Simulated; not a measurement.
SrH4N2: ⁸⁷Sr nuclear quadrupole resonance

Cell: a computed structure from the Materials Project (it need not be an observed phase), taken as it stands.

```
Sr H N
1.0
    -2.73374    2.73374    5.49782
     2.73374   -2.73374    5.49782
     2.73374    2.73374   -5.49782
Sr H N
2 8 4
Direct
  0.75000 0.25000 0.50000
  0.00000 0.00000 0.00000
  0.45411 0.10121 0.64710
  0.45411 0.80701 0.35290
  0.29589 0.44299 0.14710
  0.29589 0.14879 0.85290
  0.89879 0.54589 0.35290
  0.19299 0.54589 0.64710
  0.55701 0.70411 0.85290
  0.85121 0.70411 0.14710
  0.98815 0.48815 0.50000
  0.76185 0.76185 0.00000
  0.51185 0.01185 0.50000
  0.23815 0.23815 0.00000
```

Atoms are numbered from 1 in the order listed; like atoms form one site, named after its first atom.

Method: Kohn–Sham DFT, r2SCAN, plane waves and PAW, scalar-relativistic, 500 eV cutoff, Γ-centred 7×7×7 k-points, Fermi–Dirac smearing 0.02 eV.

⁸⁷Sr: I = 9/2, Q = 305.0 mb (year-2017 value). Static lattice, zero field.

Problem. At which frequencies do the ⁸⁷Sr NQR lines lie?

Solution. For I = 9/2 and η = 0 the lines are |C_Q|/24 times 1, 2, 3 and 4; η shifts the lowest up most.

| site | atoms | V_zz (10²¹ V/m²) | C_Q (MHz) | η | line frequencies (MHz) |
| --- | --- | --- | --- | --- | --- |
| Sr | 1, 2 | -3.92 | -28.9 | 0.00 | 1.21, 2.41, 3.62, 4.82 |

An axis of threefold or higher order runs through Sr, so V_zz lies along it and η is zero.

Without spin–orbit coupling (the program notes it for Sr) the gradients can shift by some per cent, and by up to a factor of two, as the program warns.

Hardware: 1 thread of Arm Neoverse V1 (aarch64; 8 cores open to the job, memory cap 2.5 GiB, no GPU), a shared host with a load of 0.7 a core. Wall time 46 s, CPU time 46 s, peak memory 1.1 GiB.
